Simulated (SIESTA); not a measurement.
Crystal: TaF3.

```xyz
4
Lattice="3.9012 0.0000 0.0000 0.0000 3.9012 0.0000 0.0000 0.0000 3.9012" Properties=species:S:1:pos:R:3 pbc="T T T"
Ta    0.0000    0.0000    0.0000
F     0.0000    0.0000    1.9506
F     0.0000    1.9506    0.0000
F     1.9506    0.0000    0.0000
```

| Property | Result |
| --- | --- |
| Program | SIESTA 5.4.2 |
| Task | single point |
| Functional | PBE |
| Potentials or basis | PseudoDojo 0.4 standard (PBE files) |
| Basis | DZP (energy shift 0.003 Ry; two zetas on semicore shells) |
| Grid cutoff | 800 Ry |
| Energy shift | 0.003 Ry |
| k mesh | 7 × 7 × 7 |
| Occupations | fermi-dirac, width 0.05 eV |
| Spin | no spin polarisation |

On this cell: pressure 29.2 GPa; largest force zero by symmetry; band gap on the k mesh none (metal or under the smearing width).

The same run follows on a disturbed copy (atoms moved at random, drawn with an rms of 0.05 Å):

```
CELL_PARAMETERS angstrom
3.90120 0.00000 0.00000
0.00000 3.90120 0.00000
0.00000 0.00000 3.90120
ATOMIC_POSITIONS crystal
Ta 0.98840 0.99287 0.99852
F 0.99815 0.98916 0.50636
F 0.99607 0.50675 0.00910
F 0.49141 0.98483 0.00771
```

Q: What does the disturbed cell give?

A: The energy (extrapolated to zero smearing) moves by +22.0 meV/atom; pressure 29.7 GPa; largest force 2.493 eV/Å; band gap on the k mesh none (metal or under the smearing width).

Forces on the atoms (eV/Å):
```
Ta   0.604  2.006  1.352
F   -0.095  0.069 -1.175
F   -0.077 -2.182 -0.093
F   -0.429  0.104 -0.087
```

Stress tensor (GPa, compression positive):
```
29.20 -0.07 -0.20
-0.07 30.31 -0.15
-0.20 -0.15 29.50
```

Caveats: short orbitals over semicore shells can move pressures by several GPa; the basis of atomic orbitals isn't converged, which shifts pressures, moduli and gaps; the pressure on the cell as given is tens of GPa (some runs).

Of two timed runs behind this (PBE single point; inputs of 4 atoms), the shorter took 39 s of wall time and the longer 41 s, on one thread of Arm Neoverse V2. Launch command of the longer: `siesta TaF3.fdf > TaF3.out 2>&1`. The hosts were shared, so the times are rough.
